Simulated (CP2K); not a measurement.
# InRh (Pm-3m) in CP2K: a series of runs

One crystal, InRh, is run at these levels: PBEsol; tasks: single point, equation of state.

All numbers are computed with CP2K 2026.2; they aren't measurements. Logs are shortened: lines on timing, memory, paths and dates and some standing lists are left out, and cuts for length are marked.

## Step 1: The crystal as given

It takes space group Pm-3m (No. 221, cubic). The conventional cell has a = 3.196 Å, b = 3.196 Å, c = 3.196 Å, α = 90.00°, β = 90.00°, γ = 90.00°. In (site symmetry m-3m) has 8 Rh at 2.77 Å as nearest neighbours. Rh (site symmetry m-3m) has 8 In at 2.77 Å as nearest neighbours.

## Step 2: Single point, PBEsol, 16.32 Å³/atom

inrh_eos.inp

```
&GLOBAL
  PROJECT inrh_eos
  RUN_TYPE ENERGY_FORCE
  PRINT_LEVEL LOW
&END GLOBAL
&FORCE_EVAL
  METHOD QS
  STRESS_TENSOR ANALYTICAL
  &DFT
    BASIS_SET_FILE_NAME BASIS_MOLOPT_UZH
    POTENTIAL_FILE_NAME POTENTIAL_UZH
    &MGRID
      CUTOFF 450
      REL_CUTOFF 60
      NGRIDS 5
    &END MGRID
    &QS
      METHOD GPW
      EPS_DEFAULT 1.0E-9
    &END QS
    &KPOINTS
      SCHEME MONKHORST-PACK 8 8 8
      GAMMA_CENTERED T
      SYMMETRY T
      SYMMETRY_BACKEND SPGLIB
    &END KPOINTS
    &SCF
      SCF_GUESS ATOMIC
      EPS_SCF 1.0E-6
      MAX_SCF 100
      ADDED_MOS 13
      CHOLESKY OFF
      EPS_EIGVAL 1.0E-7
      &DIAGONALIZATION ON
        ALGORITHM STANDARD
      &END DIAGONALIZATION
      &MIXING ON
        METHOD BROYDEN_MIXING
        ALPHA 0.4
        BETA 1.5
        NBUFFER 8
      &END MIXING
      &SMEAR ON
        METHOD FERMI_DIRAC
        ELECTRONIC_TEMPERATURE [K] 116.045
      &END SMEAR
    &END SCF
    &XC
      &XC_FUNCTIONAL
        &GGA_X_PBE_SOL
        &END GGA_X_PBE_SOL
        &GGA_C_PBE_SOL
        &END GGA_C_PBE_SOL
      &END XC_FUNCTIONAL
    &END XC
    &PRINT
      &KPOINTS ON
      &END KPOINTS
      &MULLIKEN ON
      &END MULLIKEN
      &MO ON
        ENERGIES T
        OCCUPATION_NUMBERS T
        &EACH
          QS_SCF 0
        &END EACH
        ADD_LAST NUMERIC
      &END MO
    &END PRINT
  &END DFT
  &SUBSYS
    &CELL
      A 3.1960000000 0.0000000000 0.0000000000
      B 0.0000000000 3.1960000000 0.0000000000
      C 0.0000000000 0.0000000000 3.1960000000
      PERIODIC XYZ
    &END CELL
    &COORD
      SCALED
      In  0.5000000000 0.5000000000 0.5000000000
      Rh  0.0000000000 0.0000000000 0.0000000000
    &END COORD
    &KIND In
      BASIS_SET TZVP-MOLOPT-PBE-GTH-q13
      POTENTIAL GTH-PBE-q13
    &END KIND
    &KIND Rh
      BASIS_SET TZVP-MOLOPT-PBE-GTH-q17
      POTENTIAL GTH-PBE-q17
    &END KIND
    &PRINT
      &ATOMIC_COORDINATES ON
      &END ATOMIC_COORDINATES
      &CELL ON
      &END CELL
    &END PRINT
  &END SUBSYS
  &PRINT
    &FORCES ON
    &END FORCES
    &STRESS_TENSOR ON
    &END STRESS_TENSOR
  &END PRINT
&END FORCE_EVAL
```

Potentials or basis: POTENTIAL_UZH In GTH-PBE-q13, Rh GTH-PBE-q17; TZVP-MOLOPT-PBE-GTH basis.

Command:

```
$ OMP_NUM_THREADS=1 cp2k.psmp -i inrh_eos.inp -o inrh_eos.out
```

inrh_eos.out:

```text

 CP2K| version string:                                       CP2K version 2026.2
 CP2K| Input file name                                              inrh_eos.inp

 GLOBAL| Force Environment number                                              1
 GLOBAL| Basis set file name                                    BASIS_MOLOPT_UZH
 GLOBAL| Potential file name                                       POTENTIAL_UZH
 GLOBAL| MM Potential file name                                     MM_POTENTIAL
 GLOBAL| Coordinate file name                                      __STD_INPUT__
 GLOBAL| Method name                                                        CP2K
 GLOBAL| Project name                                                   inrh_eos
 GLOBAL| Run type                                                   ENERGY_FORCE
 GLOBAL| FFT library                                                       FFTW3
[... 6 lines left out ...]
 GLOBAL| Total number of message passing processes                             1
 GLOBAL| Number of threads for this process                                    1
 GLOBAL| CPU model name                          Intel(R) Xeon(R) Platinum 8488C

 CELL| Volume [angstrom^3]:                                            32.645274
 CELL| Vector a [angstrom]:       3.196     0.000     0.000   |a| =     3.196000
 CELL| Vector b [angstrom]:       0.000     3.196     0.000   |b| =     3.196000
 CELL| Vector c [angstrom]:       0.000     0.000     3.196   |c| =     3.196000
 CELL| Angle (b,c), alpha [degree]:                                    90.000000
 CELL| Angle (a,c), beta  [degree]:                                    90.000000
 CELL| Angle (a,b), gamma [degree]:                                    90.000000
 CELL| Numerically orthorhombic:                                             YES
 CELL| Periodicity                                                           XYZ

 CELL_REF| Volume [angstrom^3]:                                        32.645274
 CELL_REF| Vector a [angstrom     3.196     0.000     0.000   |a| =     3.196000
 CELL_REF| Vector b [angstrom     0.000     3.196     0.000   |b| =     3.196000
 CELL_REF| Vector c [angstrom     0.000     0.000     3.196   |c| =     3.196000
 CELL_REF| Angle (b,c), alpha [degree]:                                90.000000
 CELL_REF| Angle (a,c), beta  [degree]:                                90.000000
 CELL_REF| Angle (a,b), gamma [degree]:                                90.000000
 CELL_REF| Numerically orthorhombic:                                         YES
 CELL_REF| Periodicity                                                       XYZ

[... 8 lines left out ...]
 TOTAL NUMBERS AND MAXIMUM NUMBERS

  Total number of            - Atomic kinds:                                   2
                             - Atoms:                                          2
                             - Shell sets:                                     2
                             - Shells:                                        21
                             - Primitive Cartesian functions:                 13
                             - Cartesian basis functions:                     81
                             - Spherical basis functions:                     69

  Maximum angular momentum of- Orbital basis functions:                        3
                             - Local part of the GTH pseudopotential:          2
[... 98 lines left out ...]
     4 Broy./Diag. 0.40E+00    8.1     0.01429333      -165.7110507879  4.85E-01
     5 Broy./Diag. 0.40E+00    9.2     0.00327473      -165.6678220131  4.32E-02
     6 Broy./Diag. 0.40E+00    7.9     0.00143964      -165.6786891022 -1.09E-02
     7 Broy./Diag. 0.40E+00    9.2     0.00035526      -165.6849832701 -6.29E-03
     8 Broy./Diag. 0.40E+00    9.9     0.00007627      -165.6848009896  1.82E-04
     9 Broy./Diag. 0.40E+00    9.3     0.00002091      -165.6847199709  8.10E-05
    10 Broy./Diag. 0.40E+00    9.5     0.00000381      -165.6847193305  6.40E-07
    11 Broy./Diag. 0.40E+00    8.1     0.00000569      -165.6847223935 -3.06E-06
    12 Broy./Diag. 0.40E+00    6.8     0.00000015      -165.6847233654 -9.72E-07

  *** SCF run converged in    12 steps ***

  Electronic density on regular grids:        -29.9999999957        0.0000000043
  Core density on regular grids:               29.9999999808       -0.0000000192
  Total charge density on r-space grids:       -0.0000000150
  Total charge density g-space grids:          -0.0000000150

  Overlap energy of the core charge distribution:               0.00000000000244
  Self energy of the core charge distribution:               -287.31193391363507
  Core Hamiltonian energy:                                     74.88699338972236
  Hartree energy:                                              65.35834791466863
  Exchange-correlation energy:                                -18.61811241936302
  Electronic entropic energy:                                  -0.00001833677036
  Fermi energy:                                                 0.49683964666069

  Total energy:                                              -165.68472336536561
  Total energy (extrapolated to T->0):                       -165.68471419698042

 MO| EIGENVALUES AND OCCUPATION NUMBERS FOR K POINT 1
 MO|
 MO|  Index      Eigenvalue [a.u.]        Eigenvalue [eV]             Occupation
 MO|      1              -2.373406             -64.583667               2.000000
 MO|      2              -1.199783             -32.647765               2.000000
 MO|      3              -1.199779             -32.647659               2.000000
 MO|      4              -1.199779             -32.647659               2.000000
 MO|      5              -0.048593              -1.322291               2.000000
 MO|      6              -0.046962              -1.277899               2.000000
[... 472 lines left out ...]
 MO|     27               1.364604              37.132769               0.000000
 MO|     28               1.390072              37.825796               0.000000
 MO| Sum:                                                              32.000000
 MO| E(Fermi):            0.496840 a.u.         13.519694 eV
 MO| Band gap:            0.054805 a.u.          1.491333 eV

 [... the levels of further k-points ...]

 !-----------------------------------------------------------------------------!
                     Mulliken Population Analysis

 #  Atom  Element  Kind  Atomic population                           Net charge
       1     In       1         12.889158                              0.110842
       2     Rh       2         17.110842                             -0.110842
 # Total charge                             30.000000                 -0.000000

 !-----------------------------------------------------------------------------!

 ENERGY| Total FORCE_EVAL ( QS ) energy [hartree]           -165.684724564924920

 FORCES| Atomic forces [hartree/bohr]
 FORCES|   Atom     x               y               z               |f|
 FORCES|      1  7.48539638E-12  7.79337531E-12  6.59743027E-12   1.26607245E-11
 FORCES|      2  1.42525459E-08  1.42523179E-08  1.42534723E-08   2.46865368E-08
 FORCES| Sum     1.42600313E-08  1.42601113E-08  1.42600697E-08
 FORCES| Total atomic force                                       2.46991671E-08

 STRESS| Analytical stress tensor [bar]
 STRESS|                        x                   y                   z
 STRESS|      x        1.40585386867E+04   7.93421530250E-03   7.95354576540E-03
 STRESS|      y        7.93421530250E-03   1.40585327404E+04   7.91091846116E-03
 STRESS|      z        7.95354576540E-03   7.91091846116E-03   1.40580588226E+04
 STRESS| 1/3 Trace                                             1.40583767499E+04
 STRESS| Determinant                                           2.77846885630E+12

 STRESS| Eigenvectors and eigenvalues of the analytical stress tensor [bar]
 STRESS|                        1                   2                   3
 STRESS| Eigenvalues   1.40580585632E+04   1.40585272487E+04   1.40585444378E+04
 STRESS|      x          -0.016290074958     -0.571907987453      0.820156014028
 STRESS|      y          -0.016406428466      0.820307314039      0.571687624179
 STRESS|      z           0.999732695556      0.004142996724      0.022745835119
```

Wall time 2.2 min (1 thread of Intel Xeon Platinum 8488C (Sapphire Rapids), shared host); peak memory 0.45 GiB.

What came out:

| Item | Value |
| --- | --- |
| Free energy | -4508.5106 eV |
| Pressure | 1.4 GPa |
| Band gap on the k mesh | none (metal or under the smearing width) |
| Mulliken charges | In +0.11; Rh -0.11 e |

Caveat: Mulliken charges move with the basis; the potentials were made for another functional, which shifts forces and pressure; the basis of atomic orbitals isn't converged, which shifts pressures, moduli and gaps.

## Step 3: Single point, PBEsol, 16.00 Å³/atom (volume scaled by 0.98)

Changes to inrh_eos.inp since step 2:

```diff
@@ -11,2 +11,3 @@
     POTENTIAL_FILE_NAME POTENTIAL_UZH
+    WFN_RESTART_FILE_NAME previous-RESTART.kp
     &MGRID
@@ -27,3 +28,3 @@
     &SCF
-      SCF_GUESS ATOMIC
+      SCF_GUESS RESTART
       EPS_SCF 1.0E-6
@@ -72,5 +73,5 @@
     &CELL
-      A 3.1960000000 0.0000000000 0.0000000000
-      B 0.0000000000 3.1960000000 0.0000000000
-      C 0.0000000000 0.0000000000 3.1960000000
+      A 3.1745496893 0.0000000000 0.0000000000
+      B 0.0000000000 3.1745496893 0.0000000000
+      C 0.0000000000 0.0000000000 3.1745496893
       PERIODIC XYZ
```

Potentials or basis: POTENTIAL_UZH In GTH-PBE-q13, Rh GTH-PBE-q17; TZVP-MOLOPT-PBE-GTH basis.

Command:

```
$ OMP_NUM_THREADS=1 cp2k.psmp -i inrh_eos.inp -o inrh_eos.out
```

It took 2.5 min on 1 thread of Intel Xeon Platinum 8488C (Sapphire Rapids), shared host; peak memory 0.46 GiB.

Results (log left out):

* Free energy: -4508.4972 eV
* Pressure: 5.3 GPa
* Band gap on the k mesh: none (metal or under the smearing width)
* Mulliken charges: In +0.12; Rh -0.12 e

Caveat: Mulliken charges move with the basis; the potentials were made for another functional, which shifts forces and pressure; the basis of atomic orbitals isn't converged, which shifts pressures, moduli and gaps.

## Step 4: Single point, PBEsol, 16.65 Å³/atom (volume scaled by 1.02)

Changes to inrh_eos.inp since step 3:

```diff
@@ -73,5 +73,5 @@
     &CELL
-      A 3.1745496893 0.0000000000 0.0000000000
-      B 0.0000000000 3.1745496893 0.0000000000
-      C 0.0000000000 0.0000000000 3.1745496893
+      A 3.2171661798 0.0000000000 0.0000000000
+      B 0.0000000000 3.2171661798 0.0000000000
+      C 0.0000000000 0.0000000000 3.2171661798
       PERIODIC XYZ
```

Command:

```
$ OMP_NUM_THREADS=1 cp2k.psmp -i inrh_eos.inp -o inrh_eos.out
```

Run time: 2.7 min. Hardware: 1 thread of Intel Xeon Platinum 8488C (Sapphire Rapids), shared host; peak memory 0.45 GiB.

The run converged. Its results:

- Free energy: -4508.5093 eV
- Pressure: -2.0 GPa
- Band gap on the k mesh: none (metal or under the smearing width)
- Mulliken charges: In +0.11; Rh -0.11 e

Caveat: Mulliken charges move with the basis; the potentials were made for another functional, which shifts forces and pressure; the basis of atomic orbitals isn't converged, which shifts pressures, moduli and gaps.

## Step 5: Single point, PBEsol, 15.67 Å³/atom (volume scaled by 0.96)

Changes to inrh_eos.inp since step 4:

```diff
@@ -73,5 +73,5 @@
     &CELL
-      A 3.2171661798 0.0000000000 0.0000000000
-      B 0.0000000000 3.2171661798 0.0000000000
-      C 0.0000000000 0.0000000000 3.2171661798
+      A 3.1528055158 0.0000000000 0.0000000000
+      B 0.0000000000 3.1528055158 0.0000000000
+      C 0.0000000000 0.0000000000 3.1528055158
       PERIODIC XYZ
```

Command:

```
$ OMP_NUM_THREADS=1 cp2k.psmp -i inrh_eos.inp -o inrh_eos.out
```

Wall time 2.7 min (1 thread of Intel Xeon Platinum 8488C (Sapphire Rapids), shared host); peak memory 0.46 GiB.

It converged, with:

| Quantity | Value |
| --- | --- |
| Free energy | -4508.4671 eV |
| Pressure | 9.6 GPa |
| Band gap on the k mesh | none (metal or under the smearing width) |
| Mulliken charges | In +0.12; Rh -0.12 e |

Caveat: Mulliken charges move with the basis; the potentials were made for another functional, which shifts forces and pressure; the basis of atomic orbitals isn't converged, which shifts pressures, moduli and gaps.

## Step 6: Single point, PBEsol, 16.98 Å³/atom (volume scaled by 1.04)

Changes to inrh_eos.inp since step 5:

```diff
@@ -73,5 +73,5 @@
     &CELL
-      A 3.1528055158 0.0000000000 0.0000000000
-      B 0.0000000000 3.1528055158 0.0000000000
-      C 0.0000000000 0.0000000000 3.1528055158
+      A 3.2380574546 0.0000000000 0.0000000000
+      B 0.0000000000 3.2380574546 0.0000000000
+      C 0.0000000000 0.0000000000 3.2380574546
       PERIODIC XYZ
```

Potentials or basis: POTENTIAL_UZH In GTH-PBE-q13, Rh GTH-PBE-q17; TZVP-MOLOPT-PBE-GTH basis.

Command:

```
$ OMP_NUM_THREADS=1 cp2k.psmp -i inrh_eos.inp -o inrh_eos.out
```

Run time: 1.9 min. Hardware: 1 thread of Intel Xeon Platinum 8488C (Sapphire Rapids), shared host; peak memory 0.43 GiB.

Results (log left out):

```
Free energy            : -4508.4949 eV
Pressure               : -5.0 GPa
Band gap on the k mesh : none (metal or under the smearing width)
Mulliken charges       : In +0.10; Rh -0.10 e
```

Caveat: Mulliken charges move with the basis; the potentials were made for another functional, which shifts forces and pressure; the basis of atomic orbitals isn't converged, which shifts pressures, moduli and gaps.

## Step 7: Single point, PBEsol, 15.34 Å³/atom (volume scaled by 0.94)

Changes to inrh_eos.inp since step 6:

```diff
@@ -73,5 +73,5 @@
     &CELL
-      A 3.2380574546 0.0000000000 0.0000000000
-      B 0.0000000000 3.2380574546 0.0000000000
-      C 0.0000000000 0.0000000000 3.2380574546
+      A 3.1307572035 0.0000000000 0.0000000000
+      B 0.0000000000 3.1307572035 0.0000000000
+      C 0.0000000000 0.0000000000 3.1307572035
       PERIODIC XYZ
```

Command:

```
$ OMP_NUM_THREADS=1 cp2k.psmp -i inrh_eos.inp -o inrh_eos.out
```

Run time: 2.1 min. Hardware: 1 thread of Intel Xeon Platinum 8488C (Sapphire Rapids), shared host; peak memory 0.45 GiB.

The run converged. Its results:

* Free energy: -4508.4187 eV
* Pressure: 14.5 GPa
* Band gap on the k mesh: none (metal or under the smearing width)
* Mulliken charges: In +0.13; Rh -0.13 e

Caveat: Mulliken charges move with the basis; the potentials were made for another functional, which shifts forces and pressure; the basis of atomic orbitals isn't converged, which shifts pressures, moduli and gaps.

## Step 8: Single point, PBEsol, 17.30 Å³/atom (volume scaled by 1.06)

Changes to inrh_eos.inp since step 7:

```diff
@@ -73,5 +73,5 @@
     &CELL
-      A 3.1307572035 0.0000000000 0.0000000000
-      B 0.0000000000 3.1307572035 0.0000000000
-      C 0.0000000000 0.0000000000 3.1307572035
+      A 3.2586825805 0.0000000000 0.0000000000
+      B 0.0000000000 3.2586825805 0.0000000000
+      C 0.0000000000 0.0000000000 3.2586825805
       PERIODIC XYZ
```

Command:

```
$ OMP_NUM_THREADS=1 cp2k.psmp -i inrh_eos.inp -o inrh_eos.out
```

Run time: 97 s. Hardware: 1 thread of Intel Xeon Platinum 8488C (Sapphire Rapids), shared host; peak memory 0.43 GiB.

The run converged. Its results:

```yaml
Free_energy: -4508.4691 eV
Pressure: -7.6 GPa
Band_gap_on_the_k_mesh: none (metal or under the smearing width)
Mulliken_charges: In +0.10; Rh -0.10 e
```

Caveat: Mulliken charges move with the basis; the potentials were made for another functional, which shifts forces and pressure; the basis of atomic orbitals isn't converged, which shifts pressures, moduli and gaps.

## Step 9: Equation of state, PBEsol

Potentials or basis: POTENTIAL_UZH In GTH-PBE-q13, Rh GTH-PBE-q17; TZVP-MOLOPT-PBE-GTH basis.

This step only gathers the single runs of the series.

Results:

* Equilibrium volume: 16.45 Å³/atom
* Bulk modulus: 173 GPa
* Pressure derivative of the bulk modulus: 5.0 (rough: it moves with the points fitted)

Energy against volume, from the lowest point:
```tsv
volume (Å³/atom)	energy (meV/atom)
15.343	45.99
15.670	21.75
15.996	6.71
16.323	0.00
16.649	0.68
16.976	7.89
17.302	20.79
```

Caveat: the potentials were made for another functional, which shifts forces and pressure; the basis of atomic orbitals isn't converged, which shifts pressures, moduli and gaps.
